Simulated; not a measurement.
A sound run on ThCo (Cmcm), parallel moments (DFT, PBE, PAW with the program's default frozen-core files, scalar-relativistic):

```yaml
crystal:
  lattice:
    - [1.87, -5.44, 0.0]
    - [1.87, 5.44, 0.0]
    - [0.0, 0.0, 4.16]
  atoms:
    - { symbol: Th, position: [0.864, 0.136, 0.25] }
    - { symbol: Th, position: [0.136, 0.864, 0.75] }
    - { symbol: Co, position: [0.584, 0.416, 0.25], spin: 2.0 }
    - { symbol: Co, position: [0.416, 0.584, 0.75], spin: 2.0 }
magnetization:
  spin_polarized: true
kpoints:
  mp_grid: { grid: [8, 8, 7] }
scf:
  occupations: { method: fermi_dirac, width: 0.05 }
  lower_state_search: "off"
hamiltonian:
  xc: pbe
  pseudopotentials: { kind: paw }
output:
  forces: true
  stress: true
  eigenvalues: true
  populations: true
```

It converged in 21 iterations. The moments died out: the run ends unmagnetised. Pressure -2.18 GPa.

The input is then changed, output keys apart:

```diff
+  n_extra_bands: 8
```

**Question.** What happens?

**Answer.** Self-consistency was reached. Free energy -36720.9310 eV against -36720.9310 eV, cell moment 0.00 μB, pressure -2.18 GPa. The change did no harm here: the energy is that of the sound run to 1 meV per atom.
```
Warning: the band count 37 (scf.n_extra_bands) hosts the net moment |M| = 4.0000 μB (N_el = 58) but caps the reachable moment at 2·n_bands − N_el = 16.0000 μB, below the 38 bands that the automatic rule leaves for it — a moment growing past the seed, or the majority channel's smearing tail, pins there with fewer empty majority states than that count leaves; raise or omit scf.n_extra_bands unless the cap is intended
Th: projections on atomic orbitals take those of the free atom [Xe 4f14 5d10] 5f0 6s2 6p6 6d2 7s2, of charge +0.00 (hamiltonian.pseudopotentials.projection_atoms); the dataset's partial waves leave at most 9.8e-5 of an orbital's norm unspanned inside its sphere
scf.n_extra_bands = 8 over 29 filled bands (N_el = 58.0): the run solves 37 bands
Engine: dft
Pseudopotentials: kind: paw
Pseudopotential: Th, paw, valence charge 12, recommended cutoff 420 eV (normal), Th.paw
Pseudopotential: Co, paw, valence charge 17, recommended cutoff 420 eV (normal), Co.paw
Functional definition: PBE
  parameter kappa = 0.804
  parameter beta = 0.06672455060314922
  exchange = pbe_x(kappa = kappa, mu = beta*pi^2/3)
  correlation = pbe_c(beta = beta)
Crystal: 4 atoms, lattice volume = 84.638 Å³
[...]
  P = ⅓ Tr σ = -2.1772 GPa (-21.772 kbar)
--- Band table (eV; the first three rows and the last of 168) ---
  k-point 0 ↑: bands = ["-77.8016", "-77.7971", "-41.1479", "-41.1208", "-41.1188", "-41.0995", "-41.0927", "-41.0874", "-22.4628", "-22.3021", "-1.2559", "-0.6905", "-0.1219", "0.0420", "0.0669", "0.2019", "10.6389", "12.6957", "13.5716", "13.6969", "14.0473", "14.3954", "14.9154", "15.1027", "15.1494", "15.7200", "15.7805", "15.7884", "17.1738", "17.9033", "17.9940", "18.2175", "18.3800", "18.58 …
  k-point 1 ↑: bands = ["-77.8013", "-77.7973", "-41.1475", "-41.1265", "-41.1135", "-41.0996", "-41.0924", "-41.0877", "-22.4522", "-22.3074", "-1.1869", "-0.7432", "-0.1120", "-0.0973", "0.0581", "0.1285", "11.0049", "12.9732", "13.5341", "13.8696", "14.3254", "14.4825", "14.8979", "15.1809", "15.2672", "15.5597", "15.6959", "15.7281", "17.0566", "17.8747", "17.9628", "18.0104", "18.2322", "18.3 …
  k-point 2 ↑: bands = ["-77.8007", "-77.7980", "-41.1460", "-41.1331", "-41.1082", "-41.1002", "-41.0916", "-41.0884", "-22.4241", "-22.3236", "-0.9919", "-0.8388", "-0.4102", "-0.0846", "-0.0780", "0.0331", "11.9352", "13.4224", "13.7624", "14.3121", "14.7383", "14.7681", "14.9647", "15.0037", "15.4695", "15.5469", "15.5850", "15.6335", "16.6364", "17.4568", "17.4763", "17.8301", "18.0874", "18. …
  k-point 83 ↓: bands = ["-77.7998", "-77.7988", "-41.1432", "-41.1389", "-41.1041", "-41.1016", "-41.0906", "-41.0894", "-22.3706", "-22.3658", "-1.3474", "-1.3153", "-0.0724", "0.0263", "0.0799", "0.0980", "13.1784", "13.4030", "14.2641", "14.4209", "14.7558", "14.7943", "14.8482", "14.9654", "15.2073", "15.4404", "15.4534", "15.7063", "16.4309", "16.5897", "17.9746", "18.0459", "18.2294", "18.2 …
--- Löwdin populations: 4 sites ---
  site symbol       q [e]    m [muB]
     0     Th     12.2300     0.0000
     1     Th     12.2300     0.0000
     2     Co     16.6489    -0.0000
     3     Co     16.6489    -0.0000
  spilling = 0.004174 (of n_electrons = 58.000000)
```

Timing: of two timed runs behind this (inputs of 4 atoms), the shorter needed 39 s of wall time and the longer 40 s, on 2 threads of Arm Neoverse V1. Launch command: `dft run input.yaml --threads 2 --pin off --max-ram 6144MiB --backend cpu --events-out ev --progress --plain --runs-dir out`. The machines were shared, so the times are rough. The program was a development build.
